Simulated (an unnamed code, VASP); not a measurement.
Given: the input of a run of the unnamed code on CuO (Tenorite).

input.yaml

```yaml
crystal:
  lattice:
    - [2.34185, -1.7113, 0.0]
    - [2.34185, 1.7113, 0.0]
    - [-0.8500274268, 0.0, 5.0578693947]
  atoms:
    - { symbol: Cu, position: [0.5, 0.0, 0.5] }
    - { symbol: Cu, position: [0.0, 0.5, 0.0] }
    - { symbol: O, position: [0.4184, 0.5816, 0.75] }
    - { symbol: O, position: [0.5816, 0.4184, 0.25] }
hamiltonian:
  xc: pbe
  pseudopotentials: { kind: paw }
kpoints:
  mp_grid: { grid: [10, 10, 5] }
scf:
  occupations: { method: fermi_dirac, width: 0.05 }
output:
  forces: true
  stress: true
relax:
  f_tol: 0.01
  max_steps: 40
  cell: { stress_tol: 0.05 }
```

Potentials or basis: unnamed-code PAW.

Launch:

```bash
$ dft run input.yaml --threads 2 --pin off --max-ram 5632MiB --backend cpu --events-out ev --progress --plain --runs-dir out
```

Task: Translate it to VASP 6.6.1. Potentials there: VASP PAW PBE potentials, release 64 (Cu, O).

Result: As run (the cutoff follows the program's own potentials):

INCAR

```
SYSTEM = CuO
  PREC = Accurate
  ENCUT = 600
  EDIFF = 1E-6
  ISMEAR = -1
  SIGMA = 0.05
  LREAL = .False.
  LASPH = .True.
  NELM = 60
  ALGO = Normal
  ISIF = 3
  LWAVE = .False.
  LCHARG = .False.
  GGA = PE
  IBRION = 2
  NSW = 60
  EDIFFG = -0.01
```

KPOINTS

```
regular mesh
0
Gamma
  10 10 5
  0 0 0
```

Contents of POSCAR:

```
CuO
1.0
    2.3418500000     -1.7113000000      0.0000000000
    2.3418500000      1.7113000000      0.0000000000
   -0.8500274268      0.0000000000      5.0578693947
Cu O
2 2
Direct
    0.5000000000      0.0000000000      0.5000000000
    0.0000000000      0.5000000000      0.0000000000
    0.4184000000      0.5816000000      0.7500000000
    0.5816000000      0.4184000000      0.2500000000
```

Potentials or basis: VASP PAW PBE potentials, release 64 (Cu, O).

Launch:

```sh
$ cat potpaw_PBE.64/Cu/POTCAR potpaw_PBE.64/O/POTCAR > POTCAR
$ mpirun -np 1 vasp_std > vasp.out
```

Both were run:

|  | VASP | unnamed code | unnamed code less VASP |
| --- | --- | --- | --- |
| relaxed volume (Å³/atom) | 11.20 | 11.20 | -0.002 |
| relaxed cell length with the largest relative difference (Å) | 5.168 | 5.149 | -0.0196 |
| energy change over the relaxation (meV/atom) | -48 | -53 | -5.4 |

The two sets of potentials don't hold the same shells in valence.

Caveats: the volume moved by +11 % from the deposited cell, more than functionals usually miss; the run has no spin polarisation; the plane-wave basis is chosen anew once the cell has moved, so the energies of steps on either side of that aren't comparable (unnamed code); the pressure holds a Pulay correction of +0.6 GPa for the finite cutoff (unnamed code). Zero-point motion and thermal expansion aren't in these numbers. PBE usually gives volumes a little too large and moduli too small.

Run times:

- unnamed code: 269 s of wall time on 2 threads of an Intel Xeon at 2.5 GHz (Skylake/Cascade Lake), started by `dft run input.yaml --threads 2 --pin off --max-ram 5632MiB --backend cpu --events-out ev --progress --plain --runs-dir out`.

Each run was timed once on a shared host, so it is rough. The unnamed code's time covers its whole relaxation, of 20 steps. The unnamed code was a development build.
